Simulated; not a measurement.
## LaSb, one cell by several methods

```
CELL_PARAMETERS angstrom
0.00000 3.28119 3.28119
3.28119 0.00000 3.28119
3.28119 3.28119 0.00000
ATOMIC_POSITIONS crystal
La 0.00000 0.00000 0.00000
Sb 0.50000 0.50000 0.50000
```

Atoms are numbered in the order listed.

The conventional cell has a = 6.562 Å, b = 6.562 Å, c = 6.562 Å, α = 90.00°, β = 90.00°, γ = 90.00°. Around La (atom 1) lie 6 Sb at 3.28 Å. Around Sb (atom 2) lie 6 La at 3.28 Å.

The cell is the one relaxed in the Materials Project (mp-1065), not relaxed further here; entries there can be hypothetical.

Spin–orbit coupling is left out, though it moves levels of the heavy atoms by tenths of an eV or more.

Methods: DFT, LDA, PAW with the program's default frozen-core files, scalar-relativistic; DFT, LDA, all-electron LAPW, scalar-relativistic.

For PAW: a Γ-centred 9×9×9 k mesh, Fermi–Dirac smearing of 0.05 eV, cutoff 420 eV, no spin polarisation; the PAW files were made with PBE, and the program remakes their frozen cores for this functional. LAPW targets a basis error of 0.25 meV/atom. The runs share mesh, smearing and spin set-up. Plane-wave (PAW) pressures include the program's estimate of the Pulay term.

Stress and pressure are positive in compression.

Levels count from the Fermi level.

PAW results:

| quantity | PAW |
| --- | --- |
| pressure (GPa) | -3.89 |
| highest filled level at U (eV) | -0.959 |
| lowest empty level at U (eV) | 1.003 |
| highest filled level at X (eV) | -0.182 |
| lowest empty level at X (eV) | 1.897 |

Question: What does all-electron LAPW give for the same quantities?

Answer: 
| quantity | LAPW |
| --- | --- |
| pressure (GPa) | -3.87 |
| highest filled level at U (eV) | -0.960 |
| lowest empty level at U (eV) | 1.005 |
| highest filled level at X (eV) | -0.184 |
| lowest empty level at X (eV) | 1.916 |

Of two timed runs behind this (inputs of 2 atoms), the shorter took 7.2 s of wall time and the longer 19 s, on one thread (processor not recorded). Launch command: `dft run input.yaml --threads 1 --pin off --max-ram 2048MiB --backend cpu --events-out ev --progress --plain --runs-dir out`. The program was a development build.
